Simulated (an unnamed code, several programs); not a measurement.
A 4-atom cell of CaAlSiH (P3m1) from a materials database, relaxed with PBE in the unnamed code (plane waves, PAW): the symmetry is P3m1 (No. 156, trigonal); conventional cell a = 4.145 Å, c = 4.688 Å, 17.44 Å³ an atom. Around Ca lie 3 H at 2.43 Å and 6 Si at 3.14–3.57 Å; around Al lie 1 H at 1.75 Å and 3 Si at 2.45 Å; around Si lie 3 Al at 2.45 Å and 6 Ca at 3.14–3.57 Å; around H lie 1 Al at 1.75 Å and 3 Ca at 2.43 Å. The cell was then scaled with its shape and fractional coordinates held, which makes it stiffer than a relaxed compression. (Simulation; spin polarisation is off.)

```csv
V (Å³/atom),E (meV/atom)
16.394,13.99
16.917,3.32
17.441,0.00
18.487,11.47
```

Problem. Pass a cubic E = c₀ + c₁u + c₂u² + c₃u³, with u = V − 17.310 Å³, through these points.

Solution. c₀ = 0.19, c₁ = -3.034, c₂ = 12.075, c₃ = -1.1535 (meV and Å³).

Problem. Where is the minimum, and what bulk modulus follows?

Solution. dE/du = 0 at u = +0.128, so V₀ = 17.44 Å³. B = V₀ d²E/dV² = 17.44 × (2c₂ + 6c₃u) = 17.44 × 23.265 = 406 meV/Å³, and 1 meV/Å³ is 0.16022 GPa: 65 GPa. A third-order Birch-Murnaghan fit to all five points gives 17.44 Å³ and 64 GPa.

Problem. Predict the energy and the pressure at the withheld volume, 17.964 Å³.

Solution. With u = +0.654: E ≈ 3.05 meV and P = −dE/dV ≈ -1.81 GPa. The run gives 3.01 meV and, from its stress, -1.80 GPa.

Time and hardware: 5 of the runs behind this (PBE single point; inputs of 4 atoms) needed 1.5 to 1.6 s of wall time each (median 1.5 s), on 2 threads of Arm Neoverse V1. Launch command: `dft run input.yaml --threads 2 --pin off --max-ram 2764MiB --backend cpu --events-out ev --progress --plain --runs-dir out`. The hosts were shared with other jobs. The unnamed code was a development build.
